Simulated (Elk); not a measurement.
## Where the states of Pr3Al lie

```xyz
4
Lattice="4.9275 0.0000 0.0000 0.0000 4.9275 0.0000 0.0000 0.0000 4.9275" Properties=species:S:1:pos:R:3 pbc="T T T"
Pr    0.0000    2.4637    2.4637
Pr    2.4637    2.4637    0.0000
Pr    2.4637    0.0000    2.4637
Al    0.0000    0.0000    0.0000
```

The cell is the one relaxed in the Materials Project (mp-2093), not relaxed further here; entries there can be hypothetical.

Semilocal functionals without a Hubbard term describe localised f shells poorly; where the shell is localised, the real material differs.

Runs of this kind can end on a higher state of the open shell or of the magnetic order, so this needn't be the ground state of the method.

No spin–orbit coupling, which matters for the heavy atoms here.

Level of theory: DFT, PBE, all-electron APW+lo, Dirac cores, scalar-relativistic bands in Elk 11.2.3 with local patches.

Sampling and basis: a Γ-centred 7×7×7 k mesh, Fermi–Dirac smearing of 0.0816 eV, R·Kmax = 8 on the mean sphere radius, lmax = 10, spin-polarised from start moments Pr1 up, Pr2 up, Pr3 up, ending with a cell moment of 7.69 μB; Elk's stock basis has no local orbital for empty d or f shells, so empty levels can lie too high; no run of a second program bears this one out, and levels, gaps and moments can depend on Elk's basis and start.

States per eV and cell, averaged over 0.6 eV, from -5.5 to 3.5 eV, with energies (bin centres) from the Fermi level; empty bins are left out. The partial columns, the largest 4 alone, are parts inside the muffin-tin spheres by angular momentum, or the part between the spheres (interstitial), summed over atoms of an element and both spins.

```json
{"E (eV)": "-5.3", "spin-up": "0.13", "spin-down": "0.09", "Pr f": "0.00", "interstitial": "0.14", "Pr d": "0.00", "Pr p": "0.00"}
{"E (eV)": "-4.8", "spin-up": "0.78", "spin-down": "0.70", "Pr f": "0.01", "interstitial": "0.90", "Pr d": "0.07", "Pr p": "0.04"}
{"E (eV)": "-4.2", "spin-up": "0.82", "spin-down": "0.94", "Pr f": "0.01", "interstitial": "1.05", "Pr d": "0.09", "Pr p": "0.06"}
{"E (eV)": "-3.0", "spin-up": "0.02", "spin-down": "0.00", "Pr f": "0.00", "interstitial": "0.01", "Pr d": "0.01", "Pr p": "0.00"}
{"E (eV)": "-2.4", "spin-up": "0.78", "spin-down": "0.08", "Pr f": "0.01", "interstitial": "0.55", "Pr d": "0.14", "Pr p": "0.02"}
{"E (eV)": "-1.9", "spin-up": "1.45", "spin-down": "1.05", "Pr f": "0.05", "interstitial": "1.59", "Pr d": "0.42", "Pr p": "0.06"}
{"E (eV)": "-1.3", "spin-up": "3.22", "spin-down": "1.70", "Pr f": "0.38", "interstitial": "2.80", "Pr d": "1.12", "Pr p": "0.13"}
{"E (eV)": "-0.7", "spin-up": "6.91", "spin-down": "2.89", "Pr f": "4.09", "interstitial": "3.42", "Pr d": "1.67", "Pr p": "0.17"}
{"E (eV)": "-0.1", "spin-up": "11.82", "spin-down": "2.03", "Pr f": "10.15", "interstitial": "2.17", "Pr d": "1.18", "Pr p": "0.12"}
{"E (eV)": "0.5", "spin-up": "19.39", "spin-down": "3.09", "Pr f": "17.39", "interstitial": "2.76", "Pr d": "1.94", "Pr p": "0.16"}
{"E (eV)": "1.0", "spin-up": "4.60", "spin-down": "11.14", "Pr f": "11.63", "interstitial": "2.19", "Pr d": "1.61", "Pr p": "0.16"}
{"E (eV)": "1.6", "spin-up": "3.14", "spin-down": "16.23", "Pr f": "15.20", "interstitial": "2.20", "Pr d": "1.58", "Pr p": "0.23"}
{"E (eV)": "2.2", "spin-up": "0.95", "spin-down": "11.49", "Pr f": "9.58", "interstitial": "1.32", "Pr d": "1.31", "Pr p": "0.12"}
{"E (eV)": "2.8", "spin-up": "2.24", "spin-down": "2.34", "Pr f": "1.21", "interstitial": "1.44", "Pr d": "1.67", "Pr p": "0.12"}
{"E (eV)": "3.3", "spin-up": "2.92", "spin-down": "2.32", "Pr f": "0.51", "interstitial": "1.91", "Pr d": "2.48", "Pr p": "0.13"}
```

Q: Which of the resolved shells contributes most within 0.3 eV of the Fermi level?

A: Pr f, with 77 % of all states there; Pr d follows with 8 %.

Q: Where is the centre of the filled Pr f states between -15 eV and the top of the filled states?

A: -0.42 eV from the Fermi level.

Timing: the Elk run behind this (4 atoms in its input) took 6.2 min of wall time on one thread (processor not recorded).
